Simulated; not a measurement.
Runs of the program on SnS2 (Berndtite-2T). Symmetry: P-3m1, No. 164, trigonal system. Conventional cell: a = 3.639 Å, b = 3.639 Å, c = 5.868 Å, α = 90.00°, β = 90.00°, γ = 120.00°. Sn (site symmetry -3m) has 6 S at 2.56 Å as nearest neighbours. S (site symmetry 3m) has 3 Sn at 2.56 Å as nearest neighbours.

```tsv
task	level	cell	k mesh	cutoff (eV)	smearing	atoms under strain	points for each segment of the path	mesh quality	gap on the mesh (eV)	pressure (GPa)	relaxed volume (Å³/atom)	largest force (eV/Å)
elastic constants	LDA	as given	6 × 6 × 4	420	fixed	relaxed	-	not flagged	1.28	-0.6	-	-
single point	PBE	as given	8 × 8 × 5	420	gaussian 0.021 eV	-	-	not flagged	1.46	4.3	-	0.25
single point	PBE	as given	8 × 8 × 5	420	gaussian 0.023 eV	-	-	not flagged	1.46	4.3	-	0.25
band structure	r2SCAN50	as given	4 × 4 × 3	500	fermi-dirac 0.05 eV	-	4	coarse	4.76	-2.1	-	(c)
single point	PBE	as given	8 × 8 × 5	420	gaussian 0.017 eV	-	-	not flagged	1.46	4.3	-	0.25
single point	PBE	as given	8 × 8 × 5	420	gaussian 0.024 eV	-	-	not flagged	1.46	4.3	-	0.25
relaxation of cell and atoms	revPBE+D3(BJ)	relaxed	8 × 8 × 5	420	fermi-dirac 0.05 eV	-	-	not flagged	(b)	0.0	21.68	-
single point	PBE	as given	8 × 8 × 5	420	gaussian 0.016 eV	-	-	not flagged	1.46	4.3	-	0.25
single point	PBE	as given	8 × 8 × 5	420	gaussian 0.025 eV	-	-	not flagged	1.46	4.3	-	0.25
single point	PBE	as given	8 × 8 × 5	420	gaussian 0.019 eV	-	-	not flagged	1.46	4.3	-	0.25
relaxation of cell and atoms	PBEsol+D4	relaxed	8 × 8 × 5	420	fermi-dirac 0.05 eV	-	-	not flagged	1.21	0.0	(a)	-
relaxation of cell and atoms	RPBE	relaxed	8 × 8 × 5	420	fermi-dirac 0.05 eV	-	-	not flagged	1.62	0.0	31.06	-
```

Alike in all rows: potentials or basis built-in PAW; no spin polarisation.

Question: Estimate the missing entries.

Answer: (a) 21.67; (b) 1.26; (c) 0.74.

Caveats: some runs use coarse meshes; spin-orbit coupling is left out, which moves the levels of the heavy elements; odd divisions of the mesh miss points on the zone boundary, where band edges often lie, so the gap on the mesh can be too wide (some runs); this functional lacks dispersion, which binds the layers, so the pressure and a relaxed spacing across them are unreliable (some runs); the PAW data sets come from PBE, with cores solved anew for the run's functional, which leaves a small shift of forces and pressure (some runs); the plane-wave basis is chosen anew once the cell has moved, so the energies of steps on either side of that aren't comparable (some runs); the thresholds are loose for stress (some runs); the volume moved by over 15 % (some runs).

A k mesh can miss the band edges, and the runs leave out spin-orbit coupling on Sn.

Wall-clock times with 3 atoms in the input: PBE single point (7 runs), 4.5 to 7.9 s each; PBEsol+D4 cell relaxation, 18 s; revPBE+D3(BJ) cell relaxation, 23 s; LDA elastic-constant run, 51 s; RPBE cell relaxation, 59 s; r2SCAN50 band structure, 9.1 min. They ran on 2 threads of Intel Xeon at 2.5 GHz (Skylake/Cascade Lake). Launch command: `dft run input.yaml --threads 2 --pin off --max-ram 5632MiB --backend cpu --events-out ev --progress --plain --runs-dir out`. This isn't a like-for-like benchmark. The hosts were shared, so the times are rough. The program was a development build.
